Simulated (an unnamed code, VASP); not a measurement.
# Ba2NiWO6 in two plane-wave programs

Aim: how closely do two programs agree when they are given the same cell, functional and k mesh? The two relaxations start from unlike cells of this crystal (the structure described is the unnamed code's start), so only their ends are compared.

Calculated with the unnamed code; plane waves, with VASP 6.6.1 beside it; PBEsol with D3(BJ).

### Step 1. The structure

It takes space group Fm-3m (No. 225, cubic). The conventional cell has a = 8.066 Å, b = 8.066 Å, c = 8.066 Å, α = 90.00°, β = 90.00°, γ = 90.00°. Nearest to Ba lie 12 O at 2.86 Å. Nearest to Ni lie 6 O at 2.18 Å. W has 6 O at 1.86 Å nearest. Nearest to O lie 1 W at 1.86 Å and 1 Ni at 2.18 Å and 4 Ba at 2.86 Å. Farther neighbours and most contacts between anions are not listed.

### Step 2. The unnamed code: relaxation of cell and atoms, PBEsol with D3(BJ)

The unnamed code runs on its PAW soft_1 files.

The relaxed volume is the usual yardstick between codes: in a stiff, nearly cubic crystal its relative difference is about their pressure difference at one cell divided by the bulk modulus.

File input.yaml:

```yaml
crystal:
  lattice:
    - [0.0, 4.033, 4.033]
    - [4.033, 0.0, 4.033]
    - [4.033, 4.033, 0.0]
  atoms:
    - { symbol: Ba, position: [0.25, 0.25, 0.25] }
    - { symbol: Ba, position: [0.75, 0.75, 0.75] }
    - { symbol: Ni, position: [0.5, 0.5, 0.5], spin: 1.0 }
    - { symbol: W, position: [0.0, 0.0, 0.0] }
    - { symbol: O, position: [0.77, 0.23, 0.23] }
    - { symbol: O, position: [0.23, 0.77, 0.23] }
    - { symbol: O, position: [0.23, 0.77, 0.77] }
    - { symbol: O, position: [0.77, 0.23, 0.77] }
    - { symbol: O, position: [0.23, 0.23, 0.77] }
    - { symbol: O, position: [0.77, 0.77, 0.23] }
magnetization:
  spin_polarized: true
kpoints:
  mp_grid: { grid: [6, 6, 6] }
scf:
  occupations: { method: fermi_dirac, width: 0.05 }
hamiltonian:
  xc: pbesol
  pseudopotentials: { kind: paw, paw: { folder: soft_1 }, xc_functional: pbe }
  dispersion: d3bj
relax:
  f_tol: 0.01
  max_steps: 60
  cell: { stress_tol: 0.02 }
output:
  forces: true
  stress: true
```

The run is started by

```
> dft run input.yaml --threads 4 --pin off --max-ram 16384MiB --backend cpu --events-out ev --progress --plain --runs-dir out
```

Numbers of over 12 decimals in the logs are rounded to 6 here.

The log of the run:

```text
Engine: dft, aarch64-unknown-linux-gnu
Pseudopotentials: kind: paw
Pseudopotential: Ba, paw, valence charge 10, recommended cutoff 420 eV (normal), soft_1/Ba.paw
Pseudopotential: Ni, paw, valence charge 18, recommended cutoff 420 eV (normal), soft_1/Ni.paw
Pseudopotential: W, paw, valence charge 14, recommended cutoff 420 eV (normal), soft_1/W.paw
Pseudopotential: O, paw, valence charge 6, recommended cutoff 420 eV (normal), soft_1/O.paw
Functional definition: PBEsol
  exchange = pbesol_x
  correlation = pbesol_c
Crystal: 10 atoms, lattice volume = 131.194 Å³
Basis set: ecut = 420 eV, 2637 PW (Γ), exchange–correlation on 80×80×80 points (8 copies of the dense FFT grid, shifted against one another)
Bands: 55, of which v1, the nominal top of the filled ones, is band 44 counted from 1 (43 counted from 0)
Symmetry: 48 space group operations
Space group: Fm-3m (ITA 225), of the structure as read, at distance tolerance 5.1e-5 Å
Magnetic group: BNS 225.116 (UNI 1618), of the structure as read, at distance tolerance 5.1e-5 Å
k-points: 16 of 216
Non-local potential: Ba, projectors of the file, l = 0: 3, l = 1: 2, l = 2: 2, l = 3: 2
Non-local potential: Ni, projectors of the file, l = 0: 3, l = 1: 2, l = 2: 3, l = 3: 1
Non-local potential: W, projectors of the file, l = 0: 3, l = 1: 2, l = 2: 2, l = 3: 1
Non-local potential: O, projectors of the file, l = 0: 2, l = 1: 2, l = 2: 1
PAW form: soft (Blöchl's): semilocal exchange-correlation on the pseudo side does not see the compensation charge
PAW frozen core: Ba, regenerated for the run's functional, and the local potential with it (the file was generated under x = pbe(κ = 0.804, μ = 0.219515), c = pbe(β = 0.066725))
PAW frozen core: Ni, regenerated for the run's functional, and the local potential with it (the file was generated under x = pbe(κ = 0.804, μ = 0.219515), c = pbe(β = 0.066725))
PAW frozen core: W, regenerated for the run's functional, and the local potential with it (the file was generated under x = pbe(κ = 0.804, μ = 0.219515), c = pbe(β = 0.066725))
PAW frozen core: O, regenerated for the run's functional, and the local potential with it (the file was generated under x = pbe(κ = 0.804, μ = 0.219515), c = pbe(β = 0.066725))
PAW one-centre angular grid: Ba, 194 points (default); XC on 64 Gauss nodes
PAW one-centre angular grid: Ni, 590 points (default); XC on 64 Gauss nodes
PAW one-centre angular grid: W, 590 points (default); XC on 64 Gauss nodes
PAW one-centre angular grid: O, 110 points (default); XC on 64 Gauss nodes
Initial density: superposition of atomic densities (chi_scale 0.1, normalization cell, long waves kept (reshape's long-wave potential 0.01 eV rms))
Starting moments: Σ|m| = 1 μB on 1 of 10 sites
Initial wavefunctions: pseudopotential atomic-orbital guess
Functional: x = pbesol(κ = 0.804, μ = 0.123457), c = pbesol(β = 0.046)
SCF iter   1: F=—  HF=-31169.324469 eV  |F-HF|=—  |Δ(HF+E_count)|=         —  Δρ=8.35e-2 (↑7.42e-2 ↓8.35e-2)  dr2=4.52e1  dr2_m=1.16e-1  M=1.225 μB ∫|m|=1.226 μB  β_m=0.30  ethr=3.10e-3  ⟨swp⟩=11.6  Hψ=8831  notcnv=0  defer=9
Mixer restart at iter 1: flushing history
preconditioner: auto → Kerker (q_TF=auto, 2.553 Å⁻¹)  [metal: Δε(μ)=0.044 eV  Ē_g=12.051 eV  σ=0.050 eV  W_gap=0.21  n_scr=26 (ndim 8)  ℏωp=26.7 eV  f_vac=0.000  D(μ)=5.10/eV (n_scr^D=50)]
spin=Collinear: Kerker preconditioning applied to the charge; magnetization (m = ρ↑ − ρ↓) channel mixes plain (no charge-response kernel on spin).
SCF iter   2: F=—  HF=-31166.563858 eV  |F-HF|=—  |Δ(HF+E_count)|=    2.76e0  Δρ=4.00e-2 (↑4.00e-2 ↓3.87e-2)  dr2=1.50e1  dr2_m=5.05e-1  M=1.708 μB ∫|m|=1.719 μB  β_m=0.38  ethr=3.10e-3  ⟨swp⟩=4.1  Hψ=4162  notcnv=0  defer=120
SCF iter   3: F=—  HF=-31164.172769 eV  |F-HF|=—  |Δ(HF+E_count)|=    2.39e0  Δρ=2.73e-2 (↑2.73e-2 ↓2.31e-2)  dr2=5.16e0  dr2_m=3.12e-1  M=1.897 μB ∫|m|=1.929 μB  β_m=0.50  ethr=3.10e-3  ⟨swp⟩=4.1  Hψ=3885  notcnv=0  defer=112
SCF iter   4: F=—  HF=-31163.183303 eV  |F-HF|=—  |Δ(HF+E_count)|=   9.89e-1  Δρ=1.94e-2 (↑7.73e-3 ↓1.94e-2)  dr2=7.18e-1  dr2_m=6.20e-2  M=2.000 μB ∫|m|=2.100 μB  β_m=0.74  ethr=3.10e-3  ⟨swp⟩=4.2  Hψ=3658  notcnv=0  defer=116
SCF iter   5: F=—  HF=-31163.258486 eV  |F-HF|=—  |Δ(HF+E_count)|=   7.52e-2  Δρ=1.03e-2 (↑7.06e-3 ↓1.03e-2)  dr2=2.35e-1  dr2_m=5.59e-2  M=2.000 μB ∫|m|=2.082 μB  β_m=0.71  ethr=8.16e-4  ⟨swp⟩=3.0  Hψ=3511  notcnv=0  defer=118
SCF iter   6: F=—  HF=-31163.221120 eV  |F-HF|=—  |Δ(HF+E_count)|=         —  Δρ=4.64e-3 (↑1.51e-3 ↓4.64e-3)  dr2=4.45e-2  dr2_m=7.86e-3  M=2.000 μB ∫|m|=2.093 μB  β_m=0.71  ethr=2.67e-4  ⟨swp⟩=3.0  Hψ=2868  notcnv=0  defer=118
Mixer restart at iter 6: flushing history
[...]
Crystal: 10 atoms, lattice volume = 125.550 Å³
iter 1 solved again at ethr=2.51e-8 eV; its pass at ethr=3.10e-3 eV (dr2=2.21e-5 eV) is discarded
SCF iter   1: F=—  HF=-31164.061693 eV  |F-HF|=—  |Δ(HF+E_count)|=         —  Δρ=9.62e-5 (↑6.42e-5 ↓9.62e-5)  dr2=2.01e-5  dr2_m=2.71e-6  M=2.000 μB ∫|m|=2.102 μB  β_m=0.65  ethr=2.51e-8  ⟨swp⟩=2.0  Hψ=7382  notcnv=0
[...]
preconditioner: auto → Resta (q_TF=auto, 2.571 Å⁻¹)  ε∞=5.5  [insulator: Δε(μ)=0.946 eV  Ē_g=13.194 eV  σ=0.050 eV  W_gap=1.00  n_scr=26 (ndim 8)  ℏωp=28.1 eV  f_vac=0.000  D(μ)=0.00/eV (n_scr^D=0)  ε∞_Penn≈5.5]
spin=Collinear: Resta preconditioning applied to the charge; magnetization (m = ρ↑ − ρ↓) channel mixes plain (no charge-response kernel on spin).
SCF iter   2: F=—  HF=-31164.061400 eV  |F-HF|=—  |Δ(HF+E_count)|=   4.32e-6  Δρ=1.39e-6 (↑1.39e-6 ↓1.16e-6)  dr2=2.24e-9  dr2_m=1.38e-10  M=2.000 μB ∫|m|=2.102 μB  β_m=0.51  ethr=2.16e-11  ⟨swp⟩=3.0  Hψ=3754  notcnv=0
SCF iter   3: F=—  HF=-31164.061400 eV  |F-HF|=—  |Δ(HF+E_count)|=  2.76e-10  Δρ=8.20e-7 (↑7.25e-7 ↓8.20e-7)  dr2=1.10e-9  dr2_m=8.53e-12  M=2.000 μB ∫|m|=2.102 μB  β_m=0.51  ethr=2.55e-12  ⟨swp⟩=2.0  Hψ=3170  notcnv=0
SCF iter   4: F=—  HF=-31164.061400 eV  |F-HF|=—  |Δ(HF+E_count)|=  4.37e-11  Δρ=3.32e-7 (↑1.18e-7 ↓3.32e-7)  dr2=1.12e-10  dr2_m=2.06e-11  M=2.000 μB ∫|m|=2.102 μB  β_m=0.56  ethr=1.25e-12  ⟨swp⟩=2.0  Hψ=3170  notcnv=0
SCF iter   5: F=—  HF=-31164.061400 eV  |F-HF|=—  |Δ(HF+E_count)|=  2.15e-10  Δρ=2.71e-7 (↑8.46e-8 ↓2.71e-7)  dr2=9.69e-11  dr2_m=1.77e-11  M=2.000 μB ∫|m|=2.102 μB  β_m=0.78  ethr=1.00e-12  ⟨swp⟩=1.0  Hψ=1760  notcnv=0
SCF iter   6: F=—  HF=-31164.061400 eV  |F-HF|=—  |Δ(HF+E_count)|=  2.47e-10  Δρ=2.21e-7 (↑5.93e-8 ↓2.21e-7)  dr2=8.30e-11  dr2_m=8.99e-12  M=2.000 μB ∫|m|=2.102 μB  β_m=0.89  ethr=1.00e-12  ⟨swp⟩=1.2  Hψ=1766  notcnv=0
SCF iter   7: F=—  HF=-31164.061400 eV  |F-HF|=—  |Δ(HF+E_count)|=  3.64e-11  Δρ=5.43e-8 (↑5.43e-8 ↓4.98e-8)  dr2=6.92e-12  dr2_m=1.78e-14  M=2.000 μB ∫|m|=2.102 μB  β_m=0.94  ethr=1.00e-12  ⟨swp⟩=2.0  Hψ=2015  notcnv=0
SCF iter   8: F=-31164.061400 eV  HF=-31164.061400 eV  |F-HF|=1.09e-11  |Δ(HF+E_count)|=  7.28e-12  Δρ=4.71e-8 (↑8.69e-9 ↓4.71e-8)  dr2=4.21e-12  dr2_m=4.59e-13  M=2.000 μB ∫|m|=2.102 μB  ethr=1.00e-12  ⟨swp⟩=3.8  Hψ=6579  notcnv=0
SCF 8 converged in 8 iterations: F = -31164.061400 eV  dr2 = 4.21e-12
relax step   8: F+E_penalty+E_count = -31164.06139956 eV  Δ(F+E_penalty+E_count) = +2.927e-4 eV  max|allowed force component| = 8.697e-5 eV/Å  Δτ_max = 0.0000 Å  P = +0.000 GPa  Ω = 125.550 Å³  stress off target by 4.78e-6 GPa  SCF on the basis re-selected at this cell (its energy is not comparable with the rows above)  (8 SCF iters)
basis re-selected at this cell: Δ(F+E_penalty+E_count) = +2.927e-4 eV, ΔP = -0.002 GPa vs the last step (what re-selecting the basis moved, of the pressure what is left beyond the Pulay correction that the steps carried, after the strain that the cell walked since its last selection, with what the two solves' SCF thresholds leave and, on support functions, any second-order correction that the steps lacked; it is no m [...]
SCF converged after 8 iterations
Magnetization: 2.0000 μB (45.0000 up, 43.0000 down)
Absolute magnetization: 2.0983 μB (∫|ρ↑−ρ↓|, with the PAW one-centre terms)
Spin contamination: 0.0078 ħ² per cell (⟨S²⟩ above its minimum at these occupations)
Per-site moments (μB) at R_I (Å): [(-0.00252141, 1.159541), (-0.00252141, 1.159541), (1.570652, 0.846400), (0.019382, 0.793003), (0.062852, 0.793003), (0.062852, 0.793003), (0.062852, 0.793003), (0.062852, 0.793003), (0.062852, 0.793003), (0.062852, 0.793003)]
Free energy (F): -31164.061400 eV
Harris-Foulkes:  -31164.061400 eV  (|F-HF|=1.09e-11)
Internal energy: -31164.061389 eV  (E = F + TS)
E sigma→0 (E₀):  -31164.061394 eV
Entropy (-TS):   -0.000011 eV (-0.001 meV/atom)
Fermi energy:    12.698387 eV
--- Per-component energies (eV) ---
  E_band       = -485.804278
  E_kinetic    = 2085.214644
  E_local      = -7409.699435  (includes V_loc(G=0)·N_el)
  E_nonlocal   = 371.819328
  E_hartree    = 3373.638130
  E_xc         = -1197.048982
  E_vxc        = -1179.476182  (∫ρ·V_xc dr)
  E_paw        = -21233.077624  (= ΣΔE_a)
  E_vpaw       = -1100.944327  (= ΣTr[D̂ρ^β])
  E_aug_tail   = 0.005573  (compensation charges beyond the density's cutoff)
  E_ewald      = -7153.385297
  E_disp       = -2.461475  (pairwise vdW)
  E_core_change = 0.933750  (= ΣΔE_core)
  E_smearing   = -0.000011  (= −TS)
  E_closure    = -0.000000  (closes the sum)
  Σ components = -31164.061400   (vs F -31164.061400, Δ=0.00e0)
--- Forces (eV/Å), atoms counted from 1 ---
  atom   1  Ba     0.00000000     0.00000000     0.00000000
  atom   2  Ba    -0.00000000    -0.00000000    -0.00000000
  atom   3  Ni     0.00000000    -0.00000000     0.00000000
  atom   4  W      0.00000000    -0.00000000    -0.00000000
  atom   5  O      0.00008697    -0.00000000     0.00000000
  atom   6  O      0.00000000     0.00008697     0.00000000
  atom   7  O     -0.00008697    -0.00000000    -0.00000000
  atom   8  O     -0.00000000    -0.00008697    -0.00000000
  atom   9  O      0.00000000     0.00000000     0.00008697
  atom  10  O     -0.00000000    -0.00000000    -0.00008697
  max |Σ_I F_I| component: 6.64e-18 eV/Å
--- Stress (GPa, compression-positive) ---
        0.000005      -0.000000      -0.000000
       -0.000000       0.000005      -0.000000
       -0.000000      -0.000000       0.000005
  P = ⅓ Tr σ = 0.0000 GPa (0.000 kbar)
--- Relaxed structure (6 steps of the walk, 6 accepted, 2 SCFs on fresh bases) ---
  F+E_penalty+E_count = -31164.06139956 eV   max|allowed force component| = 8.697e-5 eV/Å   (the final SCF, on the basis selected at the relaxed cell)
  cell:  # Å, volume = 125.5498 Å³
    - [0, 3.974312, 3.974312]
    - [3.974312, 0, 3.974312]
    - [3.974312, 3.974312, 0]
  atoms:
    - { symbol: Ba, position: [0.25, 0.25, 0.25] }
    - { symbol: Ba, position: [0.75, 0.75, 0.75] }
    - { symbol: Ni, position: [0.5, 0.5, 0.5] }
    - { symbol: W, position: [-5.161587332437798e-19, 1.70708747713437e-19, 0] }
    - { symbol: O, position: [0.758143, 0.241857, 0.241857] }
    - { symbol: O, position: [0.241857, 0.758143, 0.241857] }
    - { symbol: O, position: [0.241857, 0.758143, 0.758143] }
    - { symbol: O, position: [0.758143, 0.241857, 0.758143] }
    - { symbol: O, position: [0.241857, 0.241857, 0.758143] }
    - { symbol: O, position: [0.758143, 0.758143, 0.241857] }
```

Elapsed: 28 s, on 4 threads of Arm Neoverse V2, shared host; peak memory 0.66 GiB.

The column dr2 measures how far the density is from self-consistency, as an energy; F and HF (Harris–Foulkes) agree once it is small.

[end of part 1 of 2]

[Lines on the potential files, build, host, timing and source positions are cut from VASP's logs without a mark.]

[Logs are printed without paths, hosts, clocks, repeated set-up lines and the standing remarks that a program may print on its own settings, such as how far it seeks lower states.]

[Hosts, paths, dates, database ids (printed as entryN), source tags and the programs' standing remarks are cut or masked in the printed files.]

[VASP runs that did not converge can be left out without a line of their own.]
